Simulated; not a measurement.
# HfBrN: the gap from level to level

A database entry relaxed whole under r2SCAN at zero pressure (Pmmn, No. 59):

```
Br N Hf
1.0
     4.10961    0.00000    0.00000
     0.00000    3.56867    0.00000
     0.00000    0.00000    8.97519
Br N Hf
2 2 2
Cartesian
  1.0274 0.8922 2.9394
  3.0822 2.6765 6.0358
  1.0274 0.8922 8.6734
  3.0822 2.6765 0.3018
  1.0274 2.6765 0.8620
  3.0822 0.8922 8.1132
```

Single points on this cell with plane-wave PAW DFT (r2SCAN 500 eV, hybrids 420 eV; fermi-dirac occupations of width 0.020 eV; no moments): r2SCAN on a 8×8×4 Γ-centred mesh; r2SCAN with spin-orbit coupling on a 6×6×2 Γ-centred mesh; HSE06 on a 6×6×2 Γ-centred mesh; PBE0 on a 6×6×2 Γ-centred mesh.

**Question.** What does each level give for gap and charges?

**Answer.** The runs give:

```csv
level,"gap (eV), or kind",pressure (GPa),Bader charge of Br (e),Bader charge of N (e),Bader charge of Hf (e)
r2SCAN,2.52,0.0,-0.66,-1.76,+2.42
r2SCAN with spin-orbit coupling,2.53,-0.2,-0.66,-1.76,+2.42
HSE06,3.23,0.2,-0.67,-1.79,+2.45
PBE0,3.94,0.2,-0.67,-1.79,+2.46
```

Under r2SCAN the gap is 2.52 eV, over mesh and band path. HSE06 moves it by +0.71 eV and PBE0 by +1.42 eV; PBE0 keeps its exact exchange at long range, which widens the gap over HSE06's by 0.71 eV on their common mesh. Spin-orbit coupling moves the r2SCAN gap by +0.01 eV. The charge on Hf goes from +2.42 to +2.45 e under HSE06.

Caveats: the relaxation kept the start's symmetry; HSE06 is read on its mesh and at the zone's corners, PBE0 on its mesh alone; hybrid pressures are good to a few tenths of a GPa; no dispersion correction, so weakly bound layers or chains stand too far apart and gaps read wide; pressure is positive in compression.

Cost: 5 timed runs behind this (inputs of 6 atoms) needed 46 s to 3.9 min of wall time each (median 1.8 min), on 2 threads of Intel Xeon 6975P-C (Granite Rapids). Launch command: `dft run input.yaml --threads 2 --pin off --max-ram 5632MiB --backend cpu --events-out ev --progress --plain --runs-dir out`. The hosts were shared, so the times are rough. The program was a development build.
